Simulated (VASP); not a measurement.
Here is a VASP 6.6.1 calculation.

Contents of INCAR:

```
ALGO     = Normal         # electronic algorithm
EDIFF    = 1E-7           # SCF threshold, eV
ENCUT    = 520            # plane-wave cutoff, eV
GGA      = PE             # functional
ISIF     = 2              # what is computed and relaxed
ISMEAR   = -1             # smearing method
LASPH    = True           # aspherical terms in the spheres
LCHARG   = False          # write CHGCAR
LREAL    = False          # projectors in reciprocal space
LWAVE    = False          # write WAVECAR
NBANDS   = 21             # bands
NELM     = 60             # most SCF steps
PREC     = Accurate       # precision mode
SIGMA    = 0.05           # smearing width, eV
```

KPOINTS

```
k-points
0
Gamma
  8 8 8
```

File POSCAR:

```
LiScS2
1.0
    1.8454424101      1.0654666722      6.0488858000
   -1.8454424101      1.0654666722      6.0488858000
    0.0000000000     -2.1309333445      6.0488858000
Sc S Li
1 2 1
Direct
    0.5119880000      0.4978340000      0.4919720000
    0.2494670000      0.2459540000      0.2464100000
    0.7521860000      0.7482750000      0.7569400000
    0.0023280000      0.0120280000     -0.0087960000
```

Potentials or basis: VASP PAW PBE potentials, release 64 (Sc_sv, S, Li_sv).

Launch:

```console
$ cat potpaw_PBE.64/Sc_sv/POTCAR potpaw_PBE.64/S/POTCAR potpaw_PBE.64/Li_sv/POTCAR > POTCAR
$ mpirun -np 1 vasp_std > vasp.out
```

Problem. Estimate the band gap on the k mesh.

Solution. 1.48 eV, indirect (least direct gap 2.42 eV).

Problem. What does it give for the largest force?

Solution. 0.179 eV/Å.

Forces in eV/Å, atoms in the order of the input:
```
Sc  -0.081 -0.144 -0.069
S    0.041  0.043  0.032
S    0.017  0.135  0.070
Li   0.023 -0.034 -0.033
```

 A k mesh can miss the band edges.

Time and hardware: the PBE single point behind this (4 atoms in its input) needed 14 min (wall time) on one MPI rank of Intel Xeon Platinum 8488C (Sapphire Rapids). The host was shared with other jobs.
